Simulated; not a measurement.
The system is CsI.

```
CELL_PARAMETERS angstrom
4.56670 0.00000 0.00000
0.00000 4.56670 0.00000
0.00000 0.00000 4.56670
ATOMIC_POSITIONS crystal
Cs 0.00000 0.00000 0.00000
I 0.50000 0.50000 0.50000
```

Below is the output of the program for this cell. Logs are shortened: lines on timing, memory, paths and dates and some standing lists are left out, and cuts for length are marked.

```text
Warning: RAYON_NUM_THREADS=1 ignored (pool sized by the plan → 1); use --threads N
hamiltonian.pseudopotentials.datasets: crystal makes datasets for this crystal and solves the spheres of its atoms anew in each pass: cutoff 200.0 eV, the density's 800.0 eV; for an error of 0.50 meV an atom under PBE, 1.0 meV for the cell; an energy difference from a run of another recipe may be off by several times the error for the cell, under r2SCAN by more, where some 0.1 meV an atom stays at smaller errors; in a run that uses the all-electron wave functions in the spheres, carries its plane waves along with the cell (elastic.basis: deformed) or is on a recipe of such a run or, without exact exchange, of a hybrid, they include no finite-basis correction of the energy (for plane waves above the cutoff): energies differ from those of runs with it by up to 1.1 meV an atom at a dataset_error of 0.2 meV (4 under r2SCAN), and by more at a larger error or with an open f shell (one dataset_recipe, of a run without it, keeps both alike, but for a hybrid, which always has it); I in spheres of 1.376 Å, 7 of its electrons in bands, 10 on its site; Cs in spheres of 1.376 Å, 9 of its electrons in bands, 10 on its site; only band paths and densities of states list, in semicore columns, the levels of the semicore shells that are solved separately: 4d of I, 4d of Cs
Engine: dft, x86_64-unknown-linux-gnu
Pseudopotentials: kind: all_electron
Pseudopotential: Cs, paw, valence charge 19, recommended cutoff 200 eV (normal), crystal/all_electron/pbe/scalar/gaussian/Cs, Koelling and Harmon's equation, gaussian nucleus
Pseudopotential: I, paw, valence charge 17, recommended cutoff 200 eV (normal), crystal/all_electron/pbe/scalar/gaussian/I, Koelling and Harmon's equation, gaussian nucleus
Functional definition: PBE
  parameter kappa = 0.804
  parameter beta = 0.06672455060314922
  exchange = pbe_x(kappa = kappa, mu = beta*pi^2/3)
  correlation = pbe_c(beta = beta)
davidson cushion auto → on  (no smearing: the cushion is to keep the highest requested band from converging to the state above it; pin scf.eigensolver.cushion to override)
Crystal: 2 atoms, lattice volume = 95.237 Å³
Basis set: ecut = 200 eV, 619 PW (Γ), exchange–correlation on 48×48×48 points (8 copies of the dense FFT grid, shifted against one another)
Bands: 12, of which v1, the nominal top of the filled ones, is band 8 counted from 1 (7 counted from 0)
Symmetry: 48 space group operations
k-points: 40 of 216 (irreducible under 8 space group operations, time reversal used)
Non-local potential: Cs, projectors of the file, l = 0: 3, l = 1: 2, l = 2: 2, l = 3: 2
Non-local potential: I, projectors of the file, l = 0: 1, l = 1: 1
PAW form: soft (Blöchl's): semilocal exchange-correlation on the pseudo side does not see the compensation charge
PAW one-centre angular grid: Cs, 194 points (default); XC on its mesh's 1853 points in the sphere
PAW one-centre angular grid: I, 110 points (default); XC on its mesh's 1859 points in the sphere
Initial density: superposition of atomic densities (neutral atoms: chi_scale 0, normalization atom)
Initial wavefunctions: pseudopotential atomic-orbital guess
[... 27 lines left out ...]
In the spheres:  the bands' charges fall short by 4.5e-6 e at most (sound up to 1e-3), those of shells solved beside the bands by 1.8e-7 e (sound up to 5e-4)
Fermi energy:    5.974336 eV
--- Per-component energies (eV) ---
  E_band       = -13.349867
  E_kinetic    = 273.345013
  E_local      = -4188.587274  (includes V_loc(G=0)·N_el)
  E_nonlocal   = -14.623689
  E_hartree    = 1911.793112
  E_xc         = -228.604397
  E_vxc        = -277.726943  (∫ρ·V_xc dr)
  E_paw        = -412004.189851  (= ΣΔE_a)
  E_vpaw       = -12074.082103  (= ΣTr[D̂ρ^β])
  E_ewald      = -3724.373847
  E_smearing   = -0.000000  (= −TS)
  E_closure    = 12444.738800  (closes the sum)
  Σ components = -405530.502134   (vs F -405530.502134, Δ=0.00e0)
  The terms above E_closure are by the made datasets' own strengths, without shells solved beside the bands.
--- Band table (eV; the first three rows and the last of 40) ---
  k-point 0: bands = ["-14.3945", "-4.6796", "-1.0983", "-1.0983", "-1.0983", "5.8890", "5.8890", "5.8890", "9.8638", "10.1706", "10.1706", "13.7592"]
  k-point 1: bands = ["-14.3883", "-4.6819", "-1.1382", "-1.0825", "-1.0825", "5.4207", "5.8525", "5.8525", "10.3350", "10.4338", "10.7815", "13.6660"]
  k-point 2: bands = ["-14.3759", "-4.6888", "-1.2059", "-1.0506", "-1.0506", "4.7143", "5.7771", "5.7771", "10.7894", "11.6065", "12.0776", "13.4504"]
  k-point 39: bands = ["-14.3265", "-4.4060", "-1.3496", "-1.3496", "-1.3496", "4.6752", "4.6752", "4.6752", "13.1638", "13.1638", "13.1638", "13.8479"]
--- Dielectric response (ions clamped): 1 representative field direction + reference, on 40 of 216 k-points (Σ response iterations 10) ---
  k mesh reduced under 8 symmetry operations, with k and −k counted as one. Each operation leaves every solved perturbation unchanged. A smaller set is not considered because the run solves the response to a homogeneous field
  ε∞ (high-frequency dielectric tensor):
        3.347270    -0.000000     0.000000
        0.000000     3.347270     0.000000
        0.000000     0.000000     3.347270
  Born effective charges Z* (e; rows j = field, columns β = displacement):
    site 0:
         1.32417    0.00000    0.00000
         0.00000    1.32417    0.00000
         0.00000    0.00000    1.32417
    site 1:
        -1.32417    0.00000   -0.00000
        -0.00000   -1.32417    0.00000
         0.00000    0.00000   -1.32417
  Z* charge neutrality: 9.435e-5 e pre-enforcement
  k-mesh period / interband length: 27.4 Å / 1.82 Å = 15.02 at k = (0.0000, 0.0000, 0.0000), direct gap 3.975 eV — 14 or more, which is no proof of convergence
```

**Question.** What input gives this log?

**Answer.** Born charges and dielectric tensor with PBE, no spin polarisation. The files as run (others can give the same):

input.yaml
```yaml
crystal:
  lattice:
    - [4.5667, 0.0, 0.0]
    - [0.0, 4.5667, 0.0]
    - [0.0, 0.0, 4.5667]
  atoms:
    - { symbol: Cs, position: [0.0, 0.0, 0.0] }
    - { symbol: I, position: [0.5, 0.5, 0.5] }
kpoints:
  mp_grid: { grid: [6, 6, 6] }
scf:
  occupations: { method: fixed }
hamiltonian:
  xc: pbe
  pseudopotentials: { kind: all_electron, datasets: crystal }
output: {}
dielectric: {}
```

Potentials or basis: all-electron PAW datasets made for the crystal.
Launch:
```console
$ dft run input.yaml --threads 1 --pin off --max-ram 3072MiB --backend cpu --events-out ev --progress --plain --runs-dir out
```

Caveat: the program warned that the printed levels may be off, so bands, gaps and densities of states are rough; spin-orbit coupling is left out, which moves the levels of the heavy elements.

Time and hardware: the run behind this (2 atoms in its input) took 36 s (wall time) on one thread of Intel Xeon Platinum 8488C (Sapphire Rapids), with a peak memory of 0.94 GiB. The host was shared, so the time is rough. The program was a development build.
